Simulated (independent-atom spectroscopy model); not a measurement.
Simulated survey. Each area is atoms × Dirac-Hartree-Slater cross section × dipole angular factor (unpolarised light) × TPP-2M mean free path, with flat transmission and tabulated elemental binding energies, so there are no chemical shifts. The TPP-2M gap parameter is set to 0, which shortens the paths if the solid is an insulator. At this photon energy non-dipole terms are ignored and TPP-2M is extrapolated. Listed are full shells bound by more than 14 eV, with kinetic energy above 150 eV and area above 1 % of the strongest (a doublet is listed only if both partners pass the cuts on binding and kinetic energy, and then whole if its stronger partner passes 1 %); Auger lines and the 2s levels of N, O and F are left out, and shallow levels are bands in real solids. Conditions: photon energy 5414.7 eV, 45° between source and analyser; density 3.181 g/cm³.

Question: Every element of the compound shows at least one peak. Which elements are present, and in what ratio?

```
binding energy (eV)  relative intensity
               41.7                 1.0
               83.6                 4.7
              137.1                 1.9
              141.2                 5.4
              146.2                 2.9
              162.5                 2.8
              163.6                 1.5
              204.7                 5.3
              230.9                10.1
              294.6                 2.5
              297.3                 1.3
              378.6                 6.2
              484.9                 6.7
              493.2                 4.8
              714.6                15.2
              756.5                 8.4
              884.7                 8.1
             1323.6                33.5
             1359.1                18.1
             1527.0                26.5
             2472.0               100.0
             3608.4                40.6
             3929.0                42.6
             4156.0                21.1
             4465.0                10.4
```

In this model the signal per atom, relative to the largest, is 0.393 for the peak at 1323.6, 1.00 for the peak at 3929.0, 0.391 for the peak at 2472.0, 0.476 for the peak at 3608.4.

Answer: K₂SnAs₂S₆. Assignments: 41.7 As 3d, 83.6 Sn 4p, 137.1 Sn 4s, 141.2 As 3p3/2, 146.2 As 3p1/2, 162.5 S 2p3/2, 163.6 S 2p1/2, 204.7 As 3s, 230.9 S 2s, 294.6 K 2p3/2, 297.3 K 2p1/2, 378.6 K 2s, 484.9 Sn 3d5/2, 493.2 Sn 3d3/2, 714.6 Sn 3p3/2, 756.5 Sn 3p1/2, 884.7 Sn 3s, 1323.6 As 2p3/2, 1359.1 As 2p1/2, 1527.0 As 2s, 2472.0 S 1s, 3608.4 K 1s, 3929.0 Sn 2p3/2, 4156.0 Sn 2p1/2, 4465.0 Sn 2s. Intensity over signal per atom gives As 33.5/0.393 ≈ 85, Sn 42.6/1.00 ≈ 43, S 100.0/0.391 ≈ 260, K 40.6/0.476 ≈ 85, in the ratio 2 : 1 : 6 : 2.
